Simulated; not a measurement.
Input, command and steps of a relaxation.

```yaml
crystal:
  lattice:
    - [9.9288934647, 0.0, 9.9288934647]
    - [9.9288934647, 9.9288934647, 0.0]
    - [0.0, 9.9288934647, 9.9288934647]
  atoms:
    - { symbol: Au, position: [0.0110389379, -0.0044161086, -0.0029271194], spin: 0.2 }
    - { symbol: Cd, position: [0.0, 0.3333333333, 0.0] }
    - { symbol: Cd, position: [0.0, 0.6666666667, 0.0] }
    - { symbol: Cd, position: [0.3333333333, 0.0, 0.0] }
    - { symbol: Cd, position: [0.3333333333, 0.3333333333, 0.0] }
    - { symbol: Cd, position: [0.3333333333, 0.6666666667, 0.0] }
    - { symbol: Cd, position: [0.6666666667, 0.0, 0.0] }
    - { symbol: Cd, position: [0.6666666667, 0.3333333333, 0.0] }
    - { symbol: Cd, position: [0.6666666667, 0.6666666667, 0.0] }
    - { symbol: Cd, position: [0.0, 0.0, 0.3333333333] }
    - { symbol: Cd, position: [0.0, 0.3333333333, 0.3333333333] }
    - { symbol: Cd, position: [0.0, 0.6666666667, 0.3333333333] }
    - { symbol: Cd, position: [0.3333333333, 0.0, 0.3333333333] }
    - { symbol: Cd, position: [0.3333333333, 0.3333333333, 0.3333333333] }
    - { symbol: Cd, position: [0.3333333333, 0.6666666667, 0.3333333333] }
    - { symbol: Cd, position: [0.6666666667, 0.0, 0.3333333333] }
    - { symbol: Cd, position: [0.6666666667, 0.3333333333, 0.3333333333] }
    - { symbol: Cd, position: [0.6666666667, 0.6666666667, 0.3333333333] }
    - { symbol: Cd, position: [0.0, 0.0, 0.6666666667] }
    - { symbol: Cd, position: [0.0, 0.3333333333, 0.6666666667] }
    - { symbol: Cd, position: [0.0, 0.6666666667, 0.6666666667] }
    - { symbol: Cd, position: [0.3333333333, 0.0, 0.6666666667] }
    - { symbol: Cd, position: [0.3333333333, 0.3333333333, 0.6666666667] }
    - { symbol: Cd, position: [0.3333333333, 0.6666666667, 0.6666666667] }
    - { symbol: Cd, position: [0.6666666667, 0.0, 0.6666666667] }
    - { symbol: Cd, position: [0.6666666667, 0.3333333333, 0.6666666667] }
    - { symbol: Cd, position: [0.6666666667, 0.6666666667, 0.6666666667] }
    - { symbol: Te, position: [0.25, 0.25, 0.25] }
    - { symbol: Te, position: [0.25, 0.5833333333, 0.25] }
    - { symbol: Te, position: [0.25, 0.9166666667, 0.25] }
    - { symbol: Te, position: [0.5833333333, 0.25, 0.25] }
    - { symbol: Te, position: [0.5833333333, 0.5833333333, 0.25] }
    - { symbol: Te, position: [0.5833333333, 0.9166666667, 0.25] }
    - { symbol: Te, position: [0.9166666667, 0.25, 0.25] }
    - { symbol: Te, position: [0.9166666667, 0.5833333333, 0.25] }
    - { symbol: Te, position: [0.9146071407, 0.9187571754, 0.2471829591], spin: 0.2 }
    - { symbol: Te, position: [0.25, 0.25, 0.5833333333] }
    - { symbol: Te, position: [0.25, 0.5833333333, 0.5833333333] }
    - { symbol: Te, position: [0.25, 0.9166666667, 0.5833333333] }
    - { symbol: Te, position: [0.5833333333, 0.25, 0.5833333333] }
    - { symbol: Te, position: [0.5833333333, 0.5833333333, 0.5833333333] }
    - { symbol: Te, position: [0.5833333333, 0.9166666667, 0.5833333333] }
    - { symbol: Te, position: [0.9166666667, 0.25, 0.5833333333] }
    - { symbol: Te, position: [0.9166666667, 0.5833333333, 0.5833333333] }
    - { symbol: Te, position: [0.9166666667, 0.9166666667, 0.5833333333] }
    - { symbol: Te, position: [0.25, 0.25, 0.9166666667] }
    - { symbol: Te, position: [0.25, 0.5833333333, 0.9166666667] }
    - { symbol: Te, position: [0.2379485066, 0.9184406666, 0.9194438859], spin: 0.2 }
    - { symbol: Te, position: [0.5833333333, 0.25, 0.9166666667] }
    - { symbol: Te, position: [0.5833333333, 0.5833333333, 0.9166666667] }
    - { symbol: Te, position: [0.5833333333, 0.9166666667, 0.9166666667] }
    - { symbol: Te, position: [0.9208872313, 0.2486376743, 0.9139111565], spin: 0.2 }
    - { symbol: Te, position: [0.9166666667, 0.5833333333, 0.9166666667] }
    - { symbol: Te, position: [0.9285776595, 0.9221099907, 0.907610717], spin: 0.2 }
  host:
    lattice:
      - [0.0, 3.3096311549, 3.3096311549]
      - [3.3096311549, 0.0, 3.3096311549]
      - [3.3096311549, 3.3096311549, 0.0]
    atoms:
      - { symbol: Cd, position: [0.0, 0.0, 0.0] }
      - { symbol: Te, position: [0.75, 0.75, 0.75] }
basis:
  ecutwfc: 420
  xc_grid: 2
kpoints:
  mp_grid: { grid: [2, 2, 2], shift: [0.0, 0.0, 0.0] }
hamiltonian:
  xc: pbe
scf:
  occupations: { method: gaussian, width: 0.01 }
output:
  forces: true
  stress: false
  eigenvalues: true
  populations: true
  charged_corrections:
    defect_position: [0.0, 0.0, 0.0]
    epsilon: [[12.6022, 0.0, 0.0], [0.0, 12.6022, 0.0], [0.0, 0.0, 12.6022]]
  write_density: true
  write_potential: true
  elf: true
  volumetric_format: npy
magnetization:
  spin_polarized: true
relax:
  adjacent_minimum: "off"
  f_tol: 0.025
  max_steps: 45
```

```bash
dft run input.yaml --threads 8 --pin off --max-ram 20480MiB --backend cpu --events-out ev --progress --plain --runs-dir out
```

All numbers below come from DFT PBE, scalar-relativistic, plane waves, PAW.

The cell holds a point defect: Au on a Cd site (a), neutral.

Of 4 frames 3 are shown, positions in Å and forces in eV/Å; the SCF threshold varies from step to step.

```xyz
54
Lattice="9.9289 0.0000 9.9289 9.9289 9.9289 0.0000 0.0000 9.9289 9.9289" Properties=species:S:1:pos:R:3:forces:R:3 pbc="T T T" step=1 free_energy_over_end_meV_per_atom=3.62
Au    0.0658   -0.0729    0.0805   -0.4142    0.5630   -0.4465
Cd    3.3096    3.3096    0.0000   -0.0687   -0.0617   -0.0663
Cd    6.6193    6.6193    0.0000    0.1627    0.1256   -0.1370
Cd    3.3096    0.0000    3.3096   -0.1563   -0.0971   -0.1590
Cd    6.6193    3.3096    3.3096    0.0102    0.0055   -0.0087
Cd    9.9289    6.6193    3.3096    0.0537    0.0679   -0.0772
Cd    6.6193    0.0000    6.6193    0.2390   -0.1680    0.2046
Cd    9.9289    3.3096    6.6193    0.1309   -0.1324    0.1395
Cd   13.2385    6.6193    6.6193   -0.0071   -0.0158    0.0109
Cd    0.0000    3.3096    3.3096   -0.1123   -0.0931   -0.1150
Cd    3.3096    6.6193    3.3096   -0.0216    0.0146   -0.0001
Cd    6.6193    9.9289    3.3096    0.0920    0.1104   -0.0959
Cd    3.3096    3.3096    6.6193   -0.0140    0.0166    0.0148
Cd    6.6193    6.6193    6.6193    0.0054    0.0097    0.0143
Cd    9.9289    9.9289    6.6193   -0.0068   -0.0026   -0.0062
Cd    6.6193    3.3096    9.9289    0.0361   -0.0170    0.0230
Cd    9.9289    6.6193    9.9289    0.0002   -0.0144    0.0019
Cd   13.2385    9.9289    9.9289    0.0054   -0.0041    0.0064
Cd    0.0000    6.6193    6.6193    0.1344   -0.1472   -0.1524
Cd    3.3096    9.9289    6.6193   -0.0122    0.0209    0.0086
Cd    6.6193   13.2385    6.6193   -0.0066   -0.0030   -0.0089
Cd    3.3096    6.6193    9.9289   -0.0916    0.0835    0.0639
Cd    6.6193    9.9289    9.9289   -0.0100   -0.0048   -0.0065
Cd    9.9289   13.2385    9.9289    0.0024    0.0137   -0.0031
Cd    6.6193    6.6193   13.2385    0.0139   -0.0152   -0.0075
Cd    9.9289    9.9289   13.2385    0.0102   -0.0090    0.0133
Cd   13.2385   13.2385   13.2385    0.0084   -0.0082    0.0077
Te    4.9644    4.9644    4.9644    0.0018   -0.0082   -0.0010
Te    8.2741    8.2741    4.9644   -0.0037    0.0048    0.0026
Te   11.5837   11.5837    4.9644   -0.0066   -0.0137   -0.0121
Te    8.2741    4.9644    8.2741    0.0021    0.0034   -0.0153
Te   11.5837    8.2741    8.2741    0.0027    0.0023   -0.0034
Te   14.8933   11.5837    8.2741    0.0212   -0.0402   -0.0125
Te   11.5837    4.9644   11.5837    0.0123    0.0013   -0.0013
Te   14.8933    8.2741   11.5837    0.0173   -0.0086   -0.0294
Te   18.2033   11.5765   11.5353    0.2629   -0.2282   -0.0328
Te    4.9644    8.2741    8.2741    0.0245   -0.0198   -0.0035
Te    8.2741   11.5837    8.2741    0.0012    0.0001    0.0010
Te   11.5837   14.8933    8.2741    0.0520   -0.0729   -0.0245
Te    8.2741    8.2741   11.5837   -0.0032    0.0016    0.0020
Te   11.5837   11.5837   11.5837    0.0005    0.0011   -0.0015
Te   14.8933   14.8933   11.5837   -0.0357    0.0403    0.0118
Te   11.5837    8.2741   14.8933    0.0393   -0.0204   -0.0493
Te   14.8933   11.5837   14.8933    0.0141    0.0098   -0.0138
Te   18.2030   14.8933   14.8933   -0.0050    0.0009   -0.0033
Te    4.9644   11.5837   11.5837    0.0059   -0.0119    0.0150
Te    8.2741   14.8933   11.5837   -0.0164   -0.0407    0.0247
Te   11.4817   18.2482   11.4916    0.6136   -0.3793    0.5728
Te    8.2741   11.5837   14.8933    0.0026   -0.0091    0.0084
Te   11.5837   14.8933   14.8933    0.0158    0.0357   -0.0284
Te   14.8933   18.2030   14.8933   -0.0089   -0.0278   -0.0051
Te   11.6121   11.5428   18.2175   -0.3930    0.0116    0.1604
Te   14.8933   14.8933   18.2030    0.0255    0.0359   -0.0152
Te   18.3753   18.1671   18.2313   -0.6260    0.4946    0.2355
54
Lattice="9.9289 0.0000 9.9289 9.9289 9.9289 0.0000 0.0000 9.9289 9.9289" Properties=species:S:1:pos:R:3:forces:R:3 pbc="T T T" step=3 free_energy_over_end_meV_per_atom=0.00
Au    0.0093   -0.0096    0.0113   -0.0014    0.0048   -0.0058
Cd    3.2890    3.2858   -0.0244   -0.0009   -0.0008    0.0031
Cd    6.6468    6.6401   -0.0237    0.0031    0.0001    0.0027
Cd    3.2926   -0.0226    3.2897   -0.0043   -0.0014   -0.0029
Cd    6.6227    3.3042    3.3086   -0.0001    0.0018   -0.0039
Cd    9.9507    6.6370    3.2900   -0.0012    0.0015   -0.0036
Cd    6.6474   -0.0243    6.6419    0.0020    0.0000    0.0029
Cd    9.9543    3.2857    6.6419   -0.0030    0.0003    0.0007
Cd   13.2443    6.6157    6.6173   -0.0007   -0.0012    0.0005
Cd   -0.0179    3.2865    3.2859   -0.0026   -0.0003   -0.0009
Cd    3.3121    6.6202    3.3045   -0.0008   -0.0006    0.0008
Cd    6.6448    9.9501    3.2849    0.0011    0.0000   -0.0002
Cd    3.3125    3.3032    6.6191   -0.0065    0.0019   -0.0005
Cd    6.6226    6.6196    6.6197   -0.0018    0.0042   -0.0008
Cd    9.9309    9.9266    6.6142   -0.0019    0.0016   -0.0007
Cd    6.6447    3.2858    9.9479    0.0009    0.0002    0.0009
Cd    9.9310    6.6128    9.9284   -0.0012    0.0001   -0.0003
Cd   13.2470    9.9266    9.9282   -0.0020    0.0012    0.0002
Cd   -0.0181    6.6402    6.6398    0.0033   -0.0009    0.0030
Cd    3.2875    9.9513    6.6419    0.0011   -0.0024   -0.0005
Cd    6.6191   13.2390    6.6169    0.0040   -0.0012   -0.0021
Cd    3.2913    6.6374    9.9474   -0.0037    0.0005    0.0014
Cd    6.6156    9.9268    9.9297    0.0006   -0.0002   -0.0029
Cd    9.9318   13.2411    9.9292    0.0005    0.0008   -0.0021
Cd    6.6191    6.6162   13.2406    0.0022   -0.0052   -0.0014
Cd    9.9316    9.9270   13.2440    0.0014   -0.0005   -0.0025
Cd   13.2431   13.2393   13.2409    0.0026    0.0001   -0.0017
Te    4.9660    4.9629    4.9630    0.0019   -0.0008   -0.0002
Te    8.2758    8.2741    4.9559    0.0000   -0.0032    0.0024
Te   11.5842   11.5807    4.9554    0.0050    0.0018    0.0049
Te    8.2766    4.9575    8.2725    0.0009   -0.0049    0.0011
Te   11.5863    8.2720    8.2734    0.0026   -0.0004   -0.0007
Te   14.9040   11.5800    8.2731    0.0021    0.0013    0.0011
Te   11.5859    4.9562   11.5816    0.0024   -0.0005   -0.0001
Te   14.9056    8.2730   11.5808   -0.0016   -0.0006    0.0015
Te   18.2601   11.5294   11.5280    0.0043   -0.0041   -0.0042
Te    4.9583    8.2738    8.2733    0.0019    0.0000   -0.0010
Te    8.2756   11.5820    8.2738    0.0002   -0.0004    0.0004
Te   11.5865   14.8964    8.2724   -0.0016    0.0029   -0.0001
Te    8.2762    8.2720   11.5839   -0.0004    0.0012    0.0006
Te   11.5875   11.5818   11.5839   -0.0002   -0.0003    0.0002
Te   14.8966   14.8911   11.5793    0.0014   -0.0020   -0.0005
Te   11.5877    8.2726   14.8986   -0.0022    0.0007    0.0037
Te   14.8966   11.5784   14.8927   -0.0035   -0.0014    0.0010
Te   18.2093   14.8914   14.8928    0.0004    0.0008   -0.0006
Te    4.9579   11.5816   11.5823    0.0027    0.0023    0.0009
Te    8.2763   14.8973   11.5832    0.0005    0.0012    0.0010
Te   11.5371   18.2487   11.5362   -0.0034    0.0047   -0.0086
Te    8.2779   11.5816   14.9003    0.0000    0.0013    0.0016
Te   11.5833   14.8918   14.8939    0.0001   -0.0027    0.0032
Te   14.8977   18.2049   14.8945   -0.0003    0.0019    0.0020
Te   11.5293   11.5279   18.2583   -0.0034   -0.0074    0.0049
Te   14.8975   14.8918   18.2065   -0.0045    0.0010    0.0004
Te   18.2631   18.2560   18.2578    0.0039    0.0029    0.0018
54
Lattice="9.9289 0.0000 9.9289 9.9289 9.9289 0.0000 0.0000 9.9289 9.9289" Properties=species:S:1:pos:R:3:forces:R:3 pbc="T T T" step=4 free_energy_over_end_meV_per_atom=0.00
Au    0.0093   -0.0096    0.0113   -0.0014    0.0048   -0.0059
Cd    3.2890    3.2858   -0.0244   -0.0009   -0.0008    0.0031
Cd    6.6468    6.6401   -0.0237    0.0031    0.0001    0.0027
Cd    3.2926   -0.0226    3.2897   -0.0042   -0.0014   -0.0029
Cd    6.6227    3.3042    3.3086   -0.0001    0.0018   -0.0039
Cd    9.9507    6.6370    3.2900   -0.0013    0.0015   -0.0036
Cd    6.6474   -0.0243    6.6419    0.0020    0.0000    0.0029
Cd    9.9543    3.2857    6.6419   -0.0030    0.0003    0.0008
Cd   13.2443    6.6157    6.6173   -0.0007   -0.0012    0.0005
Cd   -0.0179    3.2865    3.2859   -0.0027   -0.0002   -0.0009
Cd    3.3121    6.6202    3.3045   -0.0009   -0.0006    0.0008
Cd    6.6448    9.9501    3.2849    0.0011    0.0001   -0.0002
Cd    3.3125    3.3032    6.6191   -0.0065    0.0020   -0.0005
Cd    6.6226    6.6196    6.6197   -0.0018    0.0042   -0.0008
Cd    9.9309    9.9266    6.6142   -0.0019    0.0016   -0.0007
Cd    6.6447    3.2858    9.9479    0.0009    0.0002    0.0009
Cd    9.9310    6.6128    9.9284   -0.0011    0.0001   -0.0003
Cd   13.2470    9.9266    9.9282   -0.0020    0.0012    0.0002
Cd   -0.0181    6.6402    6.6398    0.0032   -0.0008    0.0030
Cd    3.2875    9.9513    6.6419    0.0011   -0.0024   -0.0005
Cd    6.6191   13.2390    6.6169    0.0040   -0.0012   -0.0021
Cd    3.2913    6.6374    9.9474   -0.0037    0.0005    0.0014
Cd    6.6156    9.9268    9.9297    0.0006   -0.0002   -0.0029
Cd    9.9318   13.2411    9.9292    0.0004    0.0008   -0.0021
Cd    6.6191    6.6162   13.2406    0.0022   -0.0052   -0.0014
Cd    9.9316    9.9270   13.2440    0.0014   -0.0006   -0.0025
Cd   13.2431   13.2393   13.2409    0.0026    0.0001   -0.0017
Te    4.9660    4.9629    4.9630    0.0019   -0.0008   -0.0002
Te    8.2758    8.2741    4.9559    0.0001   -0.0032    0.0024
Te   11.5842   11.5807    4.9554    0.0050    0.0017    0.0049
Te    8.2766    4.9575    8.2725    0.0009   -0.0049    0.0011
Te   11.5863    8.2720    8.2734    0.0026   -0.0004   -0.0008
Te   14.9040   11.5800    8.2731    0.0021    0.0013    0.0011
Te   11.5859    4.9562   11.5816    0.0024   -0.0005   -0.0001
Te   14.9056    8.2730   11.5808   -0.0016   -0.0006    0.0015
Te   18.2601   11.5294   11.5280    0.0042   -0.0040   -0.0041
Te    4.9583    8.2738    8.2733    0.0019    0.0000   -0.0010
Te    8.2756   11.5820    8.2738    0.0002   -0.0004    0.0004
Te   11.5865   14.8964    8.2724   -0.0016    0.0029   -0.0001
Te    8.2762    8.2720   11.5839   -0.0004    0.0012    0.0005
Te   11.5875   11.5818   11.5839   -0.0002   -0.0003    0.0002
Te   14.8966   14.8911   11.5793    0.0014   -0.0020   -0.0005
Te   11.5877    8.2726   14.8986   -0.0021    0.0007    0.0036
Te   14.8966   11.5784   14.8927   -0.0035   -0.0014    0.0010
Te   18.2093   14.8914   14.8928    0.0004    0.0008   -0.0006
Te    4.9579   11.5816   11.5823    0.0027    0.0023    0.0009
Te    8.2763   14.8973   11.5832    0.0005    0.0012    0.0010
Te   11.5371   18.2487   11.5362   -0.0033    0.0046   -0.0086
Te    8.2779   11.5816   14.9003    0.0000    0.0013    0.0016
Te   11.5833   14.8918   14.8939    0.0001   -0.0027    0.0031
Te   14.8977   18.2049   14.8945   -0.0004    0.0019    0.0019
Te   11.5293   11.5279   18.2583   -0.0034   -0.0075    0.0049
Te   14.8975   14.8918   18.2065   -0.0045    0.0011    0.0004
Te   18.2631   18.2560   18.2578    0.0040    0.0029    0.0018
```

It took 15 min on 8 threads of Intel(R) Xeon(R) 6975P-C (Granite Rapids) (shared host), peak memory 16 GiB.

Spin-orbit coupling is left out, which matters for the bands of heavy elements.